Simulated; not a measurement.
Crystal: LaC2.

```
CELL_PARAMETERS angstrom
-1.96700 1.96700 3.28600
1.96700 -1.96700 3.28600
1.96700 1.96700 -3.28600
ATOMIC_POSITIONS crystal
La 0.00000 0.00000 0.00000
C 0.59700 0.59700 0.00000
C 0.40300 0.40300 0.00000
```

| Item | Value |
| --- | --- |
| Program | unnamed code |
| Task | relaxation of cell and atoms |
| Functional | BLYP |
| Potentials or basis | built-in PAW |
| Cutoff | 420 eV (not typed: the program's choice for these potentials) |
| k mesh | 10 × 10 × 10 |
| Occupations | fermi-dirac, width 0.05 eV |
| Spin | no spin polarisation |

At the start: volume 16.95 Å³/atom.

Problem. How do energy, volume and symmetry change on relaxing?

Solution. It ends after 7 steps and the volume is 17.97 Å³/atom (+6.0 %); space group I4/mmm (No. 139, to 0.05 Å).

The path:
```csv
step,energy change (eV),largest force (eV/Å),volume (Å³)
1,0.0000,0.7987,50.86
2,-0.0466,0.1612,53.87
3,-0.0470,0.0399,53.84
4,-0.0471,0.0055,53.82
5,-0.0526,0.0015,53.82
6,-0.0526,0.0020,53.90
7,-0.0527,0.0022,53.90
```

Final structure:
```cif
data_structure
_symmetry_space_group_name_H-M 'P 1'
_symmetry_Int_Tables_number 1
_cell_length_a 4.3720
_cell_length_b 4.3720
_cell_length_c 4.3720
_cell_angle_alpha 125.065
_cell_angle_beta 125.065
_cell_angle_gamma 81.430
_cell_volume 53.90
loop_
_atom_site_label
_atom_site_type_symbol
_atom_site_fract_x
_atom_site_fract_y
_atom_site_fract_z
_atom_site_occupancy
La1 La 0.00000 0.00000 0.00000 1
C1 C 0.59726 0.59726 0.00000 1
C2 C 0.40274 0.40274 0.00000 1
```

Caveat: the plane-wave basis is chosen anew once the cell has moved, so the energies of steps on either side of that aren't comparable; the PAW data sets come from PBE, with cores solved anew for the run's functional, which leaves a small shift of forces and pressure.

The BLYP cell relaxation behind this (3 atoms in its input) needed 19 s of wall time on 2 threads of Intel Xeon Platinum 8375C (Ice Lake), with a peak memory of 0.43 GiB. Launch command: `dft run input.yaml --threads 2 --pin off --max-ram 5632MiB --backend cpu --events-out ev --progress --plain --runs-dir out`. The host was shared with other jobs. The program was a development build.
